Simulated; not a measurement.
GdCo3B2: Ca on a Gd site

All numbers are calculated (PBE, collinear spin, no spin-orbit coupling; PAW set soft_2, 420 eV, k-mesh 4×4×4 shifted by half a step), not measured.

The relaxed host crystal (no gap at this level of theory):

```
CELL_PARAMETERS angstrom
5.03092 0.00000 0.00000
-2.51546 4.35690 0.00000
0.00000 0.00000 3.00530
ATOMIC_POSITIONS crystal
Gd 0.00000 0.00000 0.00000
Co 0.50000 0.00000 0.50000
Co 0.50000 0.50000 0.50000
Co 0.00000 0.50000 0.50000
B 0.33333 0.66667 0.00000
B 0.66667 0.33333 0.00000
```

Supercell of 18 atoms, rows of the matrix [[0,1,-1],[1,0,-1],[-1,-1,-1]] times the cell vectors; Ca on a Gd site at (0.000, 0.000, 0.000) in fractions of the cell above. Atoms are relaxed at the host's cell, from a start shaken by 0.03 Å near the defect. The cell loses 1 of its 3 Gd, so this is a heavily doped crystal.

Nearest atoms to the Ca atom: in the perfect crystal B 2.90 Å, B 2.90 Å, B 2.90 Å, B 2.90 Å, B 2.90 Å, B 2.90 Å, Co 2.93 Å, Co 2.93 Å; relaxed B 2.91 Å, B 2.91 Å, B 2.91 Å, B 2.91 Å, B 2.91 Å, B 2.91 Å, Co 2.93 Å, Co 2.93 Å.

| charge | moment of the cell (μB) | moment on Ca (μB) | gap of the cell on the mesh (eV) |
| --- | --- | --- | --- |
| 0 | 12.99 | 0.03 | 0.00 |

Formation energy of the neutral defect: 1.16 eV, taking atoms from and to the elements' standard states (no corrections for gases), so it belongs to those chemical potentials alone.

Caveats: Gd without a U keeps its half-filled shell, but its 4f levels lie too near the Fermi level; open f or d shells may hold a state above the lowest; small supercell, so energies and levels can be off by tenths of an eV; one random start near the defect, so other minima are possible.

Wall times, where recorded: PBE single point (18 atoms), 7.6 s; PBE cell relaxation (6 atoms), 14 s; PBE relaxation (18 atoms), 1.8 min. They ran on 8 threads of Intel Xeon Platinum 8559C (Emerald Rapids). Launch command: `dft run input.yaml --threads 8 --pin off --max-ram 14336MiB --backend cpu --events-out ev --progress --plain --runs-dir out`. This isn't a like-for-like benchmark. The machines were shared with other jobs. The program was a development build.
